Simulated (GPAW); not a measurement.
Runs of GPAW 26.7.0 on MgSe. The structure is cubic, space group F-43m (No. 216). Conventional cell: a = 5.938 Å, b = 5.938 Å, c = 5.938 Å, α = 90.00°, β = 90.00°, γ = 90.00°. Se (site symmetry -43m) has 4 Mg at 2.57 Å as nearest neighbours. Mg (site symmetry -43m) is surrounded by 4 Se at 2.57 Å. The cell comes from a database or a generator and needn't be the stable form of this composition.

| task | level | potentials or basis | k mesh | cutoff (eV) | smearing | maxiter | band path | band points | convergence | eps inf used | mesh quality | gap on the mesh (eV) | pressure (GPa) | V0 of scaled cells (Å³/atom) | B0 (GPa) |
| --- | --- | --- | --- | --- | --- | --- | --- | --- | --- | --- | --- | --- | --- | --- | --- |
| band structure | r2SCAN | GPAW PAW data sets (gpaw-data 1.2.1), pw | 8 × 8 × 8 | 800 | fermi-dirac 0.05 eV | 150 | GXWKGLUWLK,UX | 100 | - | - | not flagged | 3.36 | (a) | - | - |
| single point | LDA | the program's PAW data sets (release 1.2.1) made for this functional, pw | 6 × 6 × 6 | 600 | fermi-dirac 0.05 eV | 120 | - | - | default | - | not flagged | 2.41 | -1.6 | - | - |
| hybrid scf | r2SCAN-EpsX | GPAW PAW data sets (gpaw-data 1.2.1), pw | 3 × 3 × 3 | 550 | fermi-dirac 0.001 eV | 40 | - | - | - | 4.208 | coarse | 4.68 | - | - | - |
| equation of state | PBEsol | PAW data sets generated in the run's folder for this functional, pw | 8 × 8 × 8 | 800 | fermi-dirac 0.05 eV | 150 | - | - | - | - | not flagged | - | - | 26.20 | 48 |
| band structure | PBEsol | PAW data sets generated in the run's folder for this functional, pw | 8 × 8 × 8 | 800 | fermi-dirac 0.05 eV | 150 | GXWKGLUWLK,UX | 100 | - | - | not flagged | 2.53 | 0.0 | - | - |
| equation of state | LDA | the program's PAW data sets (release 1.2.1) made for this functional, pw | 8 × 8 × 8 | 800 | fermi-dirac 0.05 eV | 150 | - | - | - | - | not flagged | - | - | 25.32 | (c) |
| band structure | LDA | the program's PAW data sets (release 1.2.1) made for this functional, pw | 8 × 8 × 8 | 800 | fermi-dirac 0.05 eV | 150 | GXWKGLUWLK,UX | 100 | - | - | not flagged | 2.41 | -1.6 | - | - |
| single point | PBEsol | PAW data sets generated in the run's folder for this functional, pw | 6 × 6 × 6 | 650 | fermi-dirac 0.05 eV | 120 | - | - | default | - | not flagged | 2.53 | 0.0 | - | - |
| hybrid scf | r2SCAN0+D4 | GPAW PAW data sets (gpaw-data 1.2.1), pw | 3 × 3 × 3 | 550 | fermi-dirac 0.001 eV | 40 | - | - | - | - | coarse | (b) | - | - | - |

Alike in all rows: no spin polarisation; cell as given.

**Question.** Fill in the values left out.

**Answer.** (a) 0.3; (b) 4.75; (c) 51.

Caveats: some runs use coarse meshes; the PAW data sets were made with another functional, which shifts forces and pressure a little (some runs); the cutoff is short for stress and forces, so pressures can be off by a GPa or more (some runs); exact exchange converges slowly with the k mesh, and this mesh is small (some runs); the scaled meta-GGA exchange is a class typed in the script (some runs); an odd mesh through Γ misses points on the zone boundary, where band edges often lie (some runs).

A k mesh can miss the band edges, and the runs leave out spin-orbit coupling on Se.

Not every run made on this cell is shown here.

Time and hardware: 9 timed runs behind this (inputs of 2 atoms) needed 7.8 s to 12 min of wall time each (median 1.8 min), on one thread of Arm Neoverse V1 or Intel Xeon Platinum 8488C (Sapphire Rapids). For example: LDA single point, 7.8 s; PBEsol single point, 10 s; LDA band structure, 62 s; LDA equation of state, 1.8 min; PBEsol equation of state, 2.1 min; r2SCAN band structure, 3.5 min. The times give a sense of scale, and aren't a controlled comparison. The hosts were shared, so the times are rough.
